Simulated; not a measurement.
**Is this TaRu structure a true minimum?**

It was relaxed at this level from a cell as deposited in COD.

Level of theory: DFT PBE, scalar-relativistic, plane waves, PAW. Plane waves to 420 eV, a k mesh through Γ of 18×18×16 on the computed 2-atom cell and Gaussian smearing (0.10 eV); no spin polarisation.

The cell below (2 atoms, space group P4/mmm (No. 123)) is relaxed within its symmetry.

```xyz
2
Lattice="3.0593 0.0000 0.0000 0.0000 3.0593 0.0000 0.0000 0.0000 3.4162" Properties=species:S:1:pos:R:3 pbc="T T T"
Ta    1.5297    1.5297    1.7081
Ru    0.0000    0.0000    0.0000
```

For the test a repeat of it with 8 atoms (edges 3.42, 6.12, 6.12 Å) was strained at random (σ = 1.5 % a component), the atoms were moved at random (σ = 0.15 Å), and all was relaxed again on a coarse 6×4×4 mesh (in the run’s order of axes) with 0.20 eV smearing, with no symmetry imposed.

Spin–orbit coupling, which can matter for Ta, is left out.

Task: Is the structure stable against such a distortion?

Result: It returns, within 1 meV/atom of the unmoved cell on that mesh and with the same symmetry when read at 0.1 Å. So it is stable against the distortions that fit this cell and that this random move excites. Modes that don't fit the cell aren't tested.

Wall time of the runs, where recorded: PBE single point (8 atoms), 9.9 s; PBE cell relaxation (2 runs, 2 to 8 atoms), 1.9 to 3.8 min each. They ran on one thread of Intel Xeon at 2.7 GHz. The times give a sense of scale, and aren't a controlled comparison. The hosts were shared, and the program was a development build.
